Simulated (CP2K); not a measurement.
CaCd under changes of volume

One of the cells (27.637 Å³/atom); the others are scaled copies at fixed shape and fractional positions:

```xyz
2
Lattice="3.8093 0.0000 0.0000 0.0000 3.8093 0.0000 0.0000 0.0000 3.8093" Properties=species:S:1:pos:R:3 pbc="T T T"
Cd    1.9046    1.9046    1.9046
Ca    0.0000    0.0000    0.0000
```

The cell comes from a database or a generator and needn't be the stable form of this composition.

| Property | Result |
| --- | --- |
| Program | CP2K 2026.2 |
| Functional | PBE |
| Potentials or basis | POTENTIAL_UZH Cd GTH-PBE-q12, Ca GTH-PBE-q10; TZVP-MOLOPT-PBE-GTH basis |
| Density cutoff | 6123 eV |
| k mesh | 7 × 7 × 7 |
| Occupations | fermi-dirac, width 0.05 eV |
| Spin | no spin polarisation |

```csv
volume (Å³/atom),energy over the lowest point (meV/atom),pressure (GPa)
25.979,27.57,3.8
26.532,16.24,2.8
27.084,8.15,1.9
27.637,2.92,1.1
28.190,0.29,0.4
28.743,0.00,-0.2
29.295,?,?
```

Task: What does the run at 29.295 Å³/atom give?

Result: Energy over the lowest point 1.81 meV/atom; pressure -0.8 GPa.

Worked out: A Birch-Murnaghan fit of order 3 (a polynomial in V^(-2/3)) to the other rows has its minimum at 28.54 Å³/atom with B0 = V·E''(V) = 33 GPa and B' = 4.4. It gives 1.80 meV/atom at 29.295 Å³/atom, against the run's 1.81, and -dE/dV = -0.8 GPa, against -0.8.

Energies are extrapolated to zero smearing.

Caveats: the basis of atomic orbitals isn't converged, which shifts pressures, moduli and gaps.

Time and hardware: 7 timed runs behind this (PBE single point; inputs of 2 atoms) took 20 to 27 s of wall time each (median 24 s), on one thread of Arm Neoverse V1. Launch command: `OMP_NUM_THREADS=1 cp2k.psmp -i cacd_eos.inp -o cacd_eos.out`. The hosts were shared with other jobs, which can slow a run.
